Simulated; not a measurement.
The system is ThP.

```xyz
2
Lattice="0.0000 2.9120 2.9120 2.9120 0.0000 2.9120 2.9120 2.9120 0.0000" Properties=species:S:1:pos:R:3 pbc="T T T"
Th    2.9120    2.9120    2.9120
P     0.0000    0.0000    0.0000
```

```yaml
Program: an electronic-structure code
Task: relaxation of cell and atoms
Functional: PBE
Potentials_or_basis: built-in PAW
Cutoff: "420 eV (not typed: the program's choice for these potentials)"
k_mesh: 8 × 8 × 8
Occupations: fermi-dirac, width 0.05 eV
Spin: no spin polarisation
```

At the start: volume 24.69 Å³/atom.

Task: Where does the relaxation end?

Result: It ends after 4 steps and the volume is 25.13 Å³/atom (+1.8 %); space group Fm-3m (No. 225, to 0.05 Å).

Step by step:
| step | energy change (eV) | largest force (eV/Å) | volume (Å³) |
| --- | --- | --- | --- |
| 1 | 0.0000 | 0.0000 | 49.39 |
| 2 | -0.0053 | 0.0000 | 50.31 |
| 3 | -0.0053 | 0.0000 | 50.25 |
| 4 | -0.0054 | 0.0000 | 50.25 |

Final structure:
```xyz
2
Lattice="0.0000 2.9290 2.9290 2.9290 0.0000 2.9290 2.9290 2.9290 0.0000" Properties=species:S:1:pos:R:3 pbc="T T T"
Th    2.9290    2.9290    2.9290
P     0.0000    0.0000    0.0000
```

Caveat: the plane-wave basis is chosen anew once the cell has moved, so the energies of steps on either side of that aren't comparable.

Run time: the PBE cell relaxation behind this (2 atoms in its input) took 4.6 s (wall time) on 2 threads of Arm Neoverse V1, with a peak memory of 0.33 GiB. Launch command: `dft run input.yaml --threads 2 --pin off --max-ram 5632MiB --backend cpu --events-out ev --progress --plain --runs-dir out`. The host was shared, and the program was a development build.
